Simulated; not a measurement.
LiC

The computed numbers are results of PBEsol, scalar-relativistic (no spin polarisation) in a plane-wave PAW code at 420 eV, 12×12×12 k-mesh. The datasets are the program's generated set soft_2.

```
Li C
1.0
    -1.78658    2.40230    2.65229
     1.78658   -2.40230    2.65229
     1.78658    2.40230   -2.65229
Li C
2 2
Direct
  0.73858 0.23858 0.50000
  0.26142 0.76142 0.50000
  0.13080 0.00000 0.13080
  0.86920 0.00000 0.86920
```

The chain of runs began from a cell as deposited in COD, expanded in volume.

Problem. What is the high-frequency dielectric tensor ε∞ (density-functional perturbation theory, local fields included)?

Solution. 
```
3.05 0.00 0.00
0.00 3.90 0.00
0.00 0.00 3.31
```

Problem. What is the static dielectric tensor, the lattice's part included?

Solution. 
```
6.28 0.00 0.00
0.00 5.96 0.00
0.00 0.00 6.41
```

Problem. List the optical modes at the zone centre without the LO–TO term, with degeneracy and infrared intensity.

Solution. 
```tsv
ω (cm⁻¹)	degeneracy	IR intensity ((D/Å)²/u)
290	1	0.00
312	1	0.00
346	1	0.00
372	1	9.56
374	1	9.24
413	1	0.00
431	1	8.18
468	1	0.00
1886	1	0.00
```

Problem. Sketch the imaginary part of the dielectric function for independent particles (no excitons, no local fields), averaged over directions.

Solution. On a grid of 0.25 eV up to 12 eV it peaks at 6.25 eV with ε2 = 5.7; the gap on the mesh is 3.16 eV, and the smallest direct one, where absorption can begin, 3.43 eV.
ħω (eV), ε2 and a bar:
```
     0.00       0.00 
     0.50       0.00 
     1.00       0.00 
     1.50       0.00 
     2.00       0.00 
     2.50       0.00 
     3.00       0.00 
     3.50       0.06 
     4.00       1.55 #########
     4.50       3.17 ##################
     5.00       4.05 ########################
     5.50       4.34 #########################
     6.00       5.02 #############################
     6.50       5.16 ##############################
     7.00       4.94 #############################
     7.50       3.12 ##################
     8.00       2.31 #############
     8.50       3.78 ######################
     9.00       4.16 ########################
     9.50       3.72 ######################
    10.00       2.77 ################
    10.50       2.17 #############
    11.00       2.54 ###############
    11.50       2.49 ##############
    12.00       2.07 ############
```

The principal values of ε∞, 3.05, 3.31, 3.90, give refractive indices of 1.75, 1.82, 1.97 below the gap, so the crystal is birefringent.

The lattice adds 2.80 to the mean dielectric constant. Each mode adds in proportion to its infrared intensity over ω², so the one at 372 cm⁻¹ gives the most, 38 % of it.

Semilocal functionals make the gap too small and so ε∞ somewhat too large.

Wall time of the runs: PBEsol single point (4 atoms), 12 s; PBEsol phonon run, 87 s. They ran on 4 threads of Arm Neoverse V2. Launch command: `dft run input.yaml --threads 4 --pin off --max-ram 7168MiB --backend cpu --events-out ev --progress --plain --runs-dir out`. The times give a sense of scale, and aren't a controlled comparison. The hosts were shared, so the times are rough. The program was a development build.
